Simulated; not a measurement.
Where the states of SnS lie

```cif
data_structure
_symmetry_space_group_name_H-M 'Fm-3m'
_symmetry_Int_Tables_number 225
_cell_length_a 5.8000
_cell_length_b 5.8000
_cell_length_c 5.8000
_cell_angle_alpha 90.000
_cell_angle_beta 90.000
_cell_angle_gamma 90.000
_cell_volume 195.11
loop_
_atom_site_label
_atom_site_type_symbol
_atom_site_symmetry_multiplicity
_atom_site_Wyckoff_symbol
_atom_site_fract_x
_atom_site_fract_y
_atom_site_fract_z
_atom_site_occupancy
Sn1 Sn 4 b 0.50000 0.00000 0.00000 1
S1 S 4 a 0.00000 0.00000 0.00000 1
```

The runs use the primitive cell with vectors (0.000, 2.900, 2.900), (2.900, 0.000, 2.900), (2.900, 2.900, 0.000) Å, to which the k mesh refers.

The structure is cubic, space group Fm-3m (No. 225). Conventional cell: a = 5.800 Å, b = 5.800 Å, c = 5.800 Å, α = 90.00°, β = 90.00°, γ = 90.00°. Sn (site symmetry m-3m) has 6 S at 2.90 Å as nearest neighbours. Around S (site symmetry m-3m) lie 6 Sn at 2.90 Å.

The cell is COD entry 1537798, as deposited and not checked against the literature; nothing was relaxed.

No spin–orbit coupling, which matters for the heavy atoms here.

Theory: DFT, PBEsol, all-electron LAPW, scalar-relativistic.

Numerical set-up: a Γ-centred 9×9×9 k mesh, Fermi–Dirac smearing of 0.03 eV, basis error target 0.5 meV/atom, no spin polarisation.

States per eV and cell, averaged over 0.4 eV, from -8.5 to 0.9 eV, with energies (bin centres) from the valence-band top; empty bins are left out. The partial columns, the largest 4 alone, are projections on Löwdin-orthogonalised atomic shells (those that the program's projection atoms carry: the occupied ones and, for some elements, an empty d or f shell; other empty shells have no column), summed over atoms of an element. Weights on diffuse s and p shells depend on that basis and aren't pure angular character.

| E (eV) | total | S 3p | Sn 5s | Sn 5p | S 3s |
| --- | --- | --- | --- | --- | --- |
| -8.4 | 0.11 | 0.04 | 0.06 | 0.00 | 0.00 |
| -8.0 | 0.80 | 0.28 | 0.48 | 0.02 | 0.02 |
| -7.6 | 1.62 | 0.51 | 0.99 | 0.05 | 0.07 |
| -7.2 | 1.31 | 0.37 | 0.80 | 0.05 | 0.09 |
| -6.8 | 0.73 | 0.19 | 0.42 | 0.03 | 0.08 |
| -6.4 | 0.26 | 0.06 | 0.15 | 0.01 | 0.04 |
| -6.0 | 0.11 | 0.03 | 0.06 | 0.00 | 0.02 |
| -5.6 | 0.33 | 0.15 | 0.05 | 0.11 | 0.01 |
| -5.2 | 0.61 | 0.33 | 0.04 | 0.23 | 0.01 |
| -4.8 | 0.87 | 0.51 | 0.04 | 0.31 | 0.01 |
| -4.4 | 1.12 | 0.70 | 0.03 | 0.37 | 0.01 |
| -4.0 | 1.70 | 1.14 | 0.04 | 0.49 | 0.02 |
| -3.6 | 1.73 | 1.23 | 0.05 | 0.42 | 0.02 |
| -3.2 | 1.85 | 1.40 | 0.06 | 0.36 | 0.02 |
| -2.8 | 2.03 | 1.66 | 0.07 | 0.26 | 0.02 |
| -2.4 | 0.81 | 0.59 | 0.09 | 0.11 | 0.01 |
| -2.0 | 0.58 | 0.30 | 0.14 | 0.12 | 0.01 |
| -1.6 | 0.95 | 0.52 | 0.23 | 0.16 | 0.02 |
| -1.2 | 1.30 | 0.73 | 0.33 | 0.20 | 0.03 |
| -0.8 | 0.88 | 0.43 | 0.23 | 0.17 | 0.03 |
| -0.4 | 0.29 | 0.12 | 0.07 | 0.08 | 0.02 |
| 0.4 | 0.11 | 0.02 | 0.01 | 0.06 | 0.01 |
| 0.8 | 0.62 | 0.09 | 0.03 | 0.39 | 0.08 |

Which of the resolved shells contributes most in the top eV of the valence band?

S 3p, with 47 % of all states there; Sn 5s follows with 26 %.

The run behind this (2 atoms in its input) took 15 s of wall time on one thread of Arm Neoverse V1, with a peak memory of 0.29 GiB. Launch command: `dft run input.yaml --threads 1 --pin off --max-ram 3072MiB --backend cpu --events-out ev --progress --plain --runs-dir out`. The host was shared with other jobs. The program was a development build.
